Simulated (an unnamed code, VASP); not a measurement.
One calculation of Cr, two programs

Contents of POSCAR:

```
Cr
1.0
    0.0000000000      1.8288920000      1.8288920000
    1.8288920000      0.0000000000      1.8288920000
    1.8288920000      1.8288920000      0.0000000000
Cr
1
Direct
    0.0000000000      0.0000000000      0.0000000000
```

INCAR.step1

```
ALGO     = Normal         # electronic algorithm
EDIFF    = 1E-4           # SCF threshold, eV
ENCUT    = 520            # plane-wave cutoff, eV
GGA      = PE             # functional
ISMEAR   = 0              # smearing method
LASPH    = True           # aspherical terms in the spheres
LCHARG   = False          # write CHGCAR
LREAL    = False          # projectors in reciprocal space
LWAVE    = True           # write WAVECAR
NBANDS   = 12             # bands
NELM     = 80             # most SCF steps
PREC     = Accurate       # precision mode
SIGMA    = 0.048          # smearing width, eV
```

The input INCAR.step2:

```
ALGO     = Normal         # electronic algorithm
EDIFF    = 1E-6           # SCF threshold, eV
ENCUT    = 520            # plane-wave cutoff, eV
ISIF     = 2              # what is computed and relaxed
ISMEAR   = 0              # smearing method
ISTART   = 1            
LASPH    = True           # aspherical terms in the spheres
LCHARG   = False          # write CHGCAR
LMIXTAU  = True         
LREAL    = False          # projectors in reciprocal space
LWAVE    = False          # write WAVECAR
METAGGA  = R2SCAN         # meta-GGA
NBANDS   = 12             # bands
NELM     = 80             # most SCF steps
PREC     = Accurate       # precision mode
SIGMA    = 0.048          # smearing width, eV
```

KPOINTS

```
k-points
0
Gamma
  16 16 16
```

Input for the unnamed code:

```yaml
crystal:
  lattice:
    - [0.0, 1.828892, 1.828892]
    - [1.828892, 0.0, 1.828892]
    - [1.828892, 1.828892, 0.0]
  atoms:
    - { symbol: Cr, position: [0.0, 0.0, 0.0] }
  symmetry: { tolerance: 0.0003 }
kpoints:
  mp_grid: { grid: [16, 16, 16], shift: [0, 0, 0] }
  band_path:
    path:
      - [0.375, 0.375, 0.75]
      - [0.0, 0.0, 0.0]
      - [0.5, 0.5, 0.5]
      - [0.5, 0.25, 0.75]
      - [0.5, 0.0, 0.5]
    npoints: 13
magnetization:
  spin_polarized: false
scf:
  occupations: { method: gaussian, width: 0.048 }
  lower_state_search: "off"
  max_iter: 200
hamiltonian:
  pseudopotentials: { kind: paw }
  xc: r2scan
basis:
  ecutwfc: 500
  fft_grid_basis: typed
output:
  forces: true
  stress: true
  eigenvalues: true
  bader: true
  populations: true
  elf: true
  write_potential: true
  volumetric_format: npy
  dos:
    e_range: [-12, 8]
    de: 0.05
    projected: { site_lists: { Cr: [Cr] } }
checkpoint:
  read: saved_state
```

This isn't the form of Cr at room conditions, which is bcc.

Alike in both runs: task single point; functional r2SCAN; k mesh 16 × 16 × 16; occupations gaussian, width 0.048 eV; no spin polarisation.

|  | VASP | unnamed code |
| --- | --- | --- |
| version | VASP 6.6.1 | unnamed code |
| potentials or method | VASP PAW PBE potentials, release 64 (Cr_pv) | PAW plane waves |
| plane-wave cutoff (eV) | 520 | 500 |
| valence electrons in the cell | 12 | 14 |

```tsv
	VASP	unnamed code	unnamed code less VASP
pressure (GPa)	-11.4	-12.0	-0.58
```

The two sets of potentials don't hold the same shells in valence.

Caveats: the PAW data sets were made with another functional, which shifts forces and pressure a little (VASP); the run has no spin polarisation. Spin polarisation is off, so any magnetic state and its effect on volume and gap are missing.
